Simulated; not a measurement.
**CuPd (Skaergaardite): relaxation of the atoms with PBE**

CuPd (Skaergaardite):

```xyz
2
Lattice="2.9880 0.0000 0.0000 0.0000 2.9880 0.0000 0.0000 0.0000 2.9880" Properties=species:S:1:pos:R:3 pbc="T T T"
Pd    1.4940    1.4940    1.4940
Cu    0.0000    0.0000    0.0000
```

- Program: an electronic-structure code
- Task: relaxation of the atoms
- Functional: PBE
- Potentials or basis: built-in PAW
- Cutoff: 420 eV (not typed: the program's choice for these potentials)
- k mesh: 9 × 9 × 9
- Occupations: fermi-dirac, width 0.05 eV
- Spin: no spin polarisation

```yaml
Pressure_after_relaxing: 4.4 GPa
Band_gap_on_the_k_mesh: none (metal or under the smearing width)
```

Final structure:
```yaml
crystal:
  lattice:
    - [2.98800, 0.00000, 0.00000]
    - [0.00000, 2.98800, 0.00000]
    - [0.00000, 0.00000, 2.98800]
  atoms:
    - { symbol: Pd, position: [0.50000, 0.50000, 0.50000] }
    - { symbol: Cu, position: [0.00000, 0.00000, 0.00000] }
```

Levels at points of the mesh, in eV from the Fermi level:
```
           k point  band 15  band 16  band 17  band 18  band 19  band 20  band 21  band 22  band 23
(0.00, 0.00, 0.00)    -1.09    -1.09    -0.12    -0.12    -0.12     8.96     8.96     8.96    16.00
```

Wall time 0.79 s on 2 threads of Arm Neoverse V2, with other jobs on the host, peak memory 0.3 GiB.

Caveat: the relaxation stopped at its first step, so nothing moved; the thresholds are loose for stress.
